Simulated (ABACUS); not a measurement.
Hf2S:

```xyz
6
Lattice="3.3743 0.0000 0.0000 -1.6871 2.9222 0.0000 0.0000 0.0000 11.7174" Properties=species:S:1:pos:R:3 pbc="T T T"
Hf    0.0000    1.9481    1.1739
Hf    1.6871    0.9741    7.0327
Hf    0.0000    1.9481    4.6848
Hf    1.6871    0.9741   10.5435
S     0.0000    0.0000    2.9294
S     0.0000    0.0000    8.7881
```

The cell comes from a database or a generator and needn't be the stable form of this composition.

| Property | Result |
| --- | --- |
| Program | ABACUS 3.10.1 |
| Task | single point |
| Functional | PBE |
| Potentials or basis | PseudoDojo NC SR 0.4.1 PBE standard |
| Cutoff | 789 eV |
| Density cutoff | 3157 eV |
| Basis | plane waves |
| k mesh | 9 × 9 × 3 |
| Occupations | fermi-dirac, width 0.05 eV |
| Spin | no spin polarisation |

On this cell: pressure 2.2 GPa; largest force 0.051 eV/Å; band gap on the k mesh none (metal or under the smearing width).

The same run follows on a disturbed copy (atoms moved at random, drawn with an rms of 0.05 Å):

```
CELL_PARAMETERS angstrom
3.37427 0.00000 0.00000
-1.68714 2.92221 0.00000
0.00000 0.00000 11.71741
ATOMIC_POSITIONS crystal
Hf 0.34133 0.65976 0.10036
Hf 0.66935 0.34297 0.60221
Hf 0.32641 0.66904 0.39462
Hf 0.65348 0.33976 0.90242
S 0.98357 0.99616 0.24823
S 0.99348 0.98250 0.75179
```

Question: What changes?

Answer: The energy (extrapolated to zero smearing) moves by +14.0 meV/atom; pressure 2.4 GPa; largest force 0.679 eV/Å; band gap on the k mesh none (metal or under the smearing width).

Forces in eV/Å, atoms in the order of the input:
```
Hf  -0.537  0.084  0.110
Hf  -0.034 -0.333 -0.375
Hf  -0.008 -0.079  0.674
Hf   0.387 -0.331 -0.409
S    0.402  0.100  0.006
S   -0.210  0.559 -0.005
```

Stress tensor (GPa, compression positive):
```
1.72 0.35 0.17
0.35 2.17 0.15
0.17 0.15 3.44
```

Caveats: there are fewer bands than atomic start orbitals, so a level may be missed at k points of high symmetry.

Time and hardware: of two timed runs behind this (PBE single point; inputs of 6 atoms), the shorter took 17 s of wall time and the longer 97 s, on 4 MPI ranks of Intel Xeon 6975P-C (Granite Rapids). Launch command: `OMP_NUM_THREADS=1 mpirun -np 4 abacus > log`. The hosts were shared with other jobs.
